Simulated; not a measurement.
**KIO$_{3}$: pressure against volume**

KIO$_{3}$, R3m, a = 6.239 Å, c = 7.953 Å. The structure is a Materials Project entry; whether it is the stable form wasn't checked. The program: r2SCAN, PAW, 500 eV, Γ-centred 6×6×6 mesh on 5 atoms, Gaussian smearing 0.02 eV; no spin polarisation. Shape and atoms are relaxed at each volume; pressure is positive in compression.

| V (Å³/atom) | P (GPa) |
| --- | --- |
| 16.804 | 1.95 |
| 17.340 | ? |
| 17.876 | 0.00 |
| 18.412 | -0.67 |
| 18.949 | -1.14 |

Question: Take V0 = 17.876 Å³/atom, fit the third-order Birch–Murnaghan form to the other rows, and predict the missing pressure.

Answer: With the Eulerian strain f = ½[(V0/V)^(2/3) − 1] and y = P/[3f(1 + 2f)^(5/2)], the form is the line y = B0 + 1.5 B0 (B0′ − 4) f. Rows (f, y): 0.02104, 27.87; -0.00975, 24.06; -0.01906, 21.97. Means f = -0.002590, y = 24.633; Σ(Δf)² = 0.0008809, ΣΔfΔy = 0.1245; the slope is their ratio. y = 25.00 + 141.3 f GPa, so B0 = 25.0 GPa and B0′ = 4 + 2 × (141.3)/(3 × 25.00) = 7.77. At V = 17.340, f = 0.01025, y = 26.448 and P = 0.86 GPa. The run gave 0.87 GPa, so the fit is 0.01 GPa too low, within the rms miss on the fitted rows (0.01 GPa).

Cost: 5 runs of about 8.9 core-minutes in all, on Arm Neoverse V2 (shared hosts).